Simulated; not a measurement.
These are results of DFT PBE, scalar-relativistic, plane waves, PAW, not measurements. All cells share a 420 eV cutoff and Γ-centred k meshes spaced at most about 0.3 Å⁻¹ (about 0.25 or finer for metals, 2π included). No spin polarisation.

Each guess is relaxed in cell and atoms at zero pressure, on a coarse mesh first where it starts far from rest and then on a converged one. The steps can't lower the symmetry of the start, but it can rise. Energies are static (0 K, no zero-point motion).

This guess for Sc3InN isn't its lowest structure:

```
Sc In N
1.0
     0.00000    4.36246    4.94513
     2.42521    0.00000    4.94513
     2.42521    4.36246    0.00000
Sc In N
3 1 1
Direct
  0.24039 0.75961 0.24039
  0.75961 0.24039 0.75961
  0.50000 0.50000 0.50000
  0.00000 0.00000 0.00000
  0.25000 0.25000 0.25000
```

Question: Where does the relaxation end?

Answer: F222 at 20.9 Å³/atom → I-4m2 at 23.5 Å³/atom. Conventional cell: a = 3.947 Å, c = 15.067 Å. Around Sc on a site of symmetry 2mm lie 2 N at 2.13 Å, 1 In at 2.96 Å and 4 Sc at 3.22 Å; Sc on a site of symmetry -4m2 is surrounded by 4 In at 2.79 Å; In has 4 Sc at 2.79 Å and 2 Sc at 2.96 Å; N is surrounded by 4 Sc at 2.13 Å.

```
Sc In N
1.0
    -1.97349    1.97349    7.53348
     1.97349   -1.97349    7.53348
     1.97349    1.97349   -7.53348
Sc In N
3 1 1
Direct
  0.19644 0.19644 0.00000
  0.80356 0.80356 0.00000
  0.50000 0.50000 0.00000
  0.00000 0.00000 0.00000
  0.75000 0.25000 0.50000
```

Question: How far does this end lie above the lowest form of Sc3InN relaxed in the same way, and what is that form?

Answer: It lies 0.67 eV/atom above the lowest of the 3 forms computed, a structure that the Crystallography Open Database (COD) lists, of the antiperovskite type. Space group Pm-3m (No. 221), cubic, a = 4.470 Å. Sc is surrounded by 2 N at 2.23 Å, 4 In at 3.16 Å and 8 Sc at 3.16 Å; In is surrounded by 12 Sc at 3.16 Å; N is surrounded by 6 Sc at 2.23 Å. That form has 17.9 Å³/atom and no gap on its mesh, nor has the guess's end. Counting In or Sc atoms around N (for each partner element, those within 1.25 times its shortest distance or 1.15 times the sum of covalent radii, where it is the nearest in units of that sum or under 1.3), the guess's end has N 4 and the lowest form has N 6.

A magnetic state wasn't ruled out in cells without spin, among them Pm-3m, I-4m2.

Some types were kept out of the candidates beforehand, so the set may lack a known form.
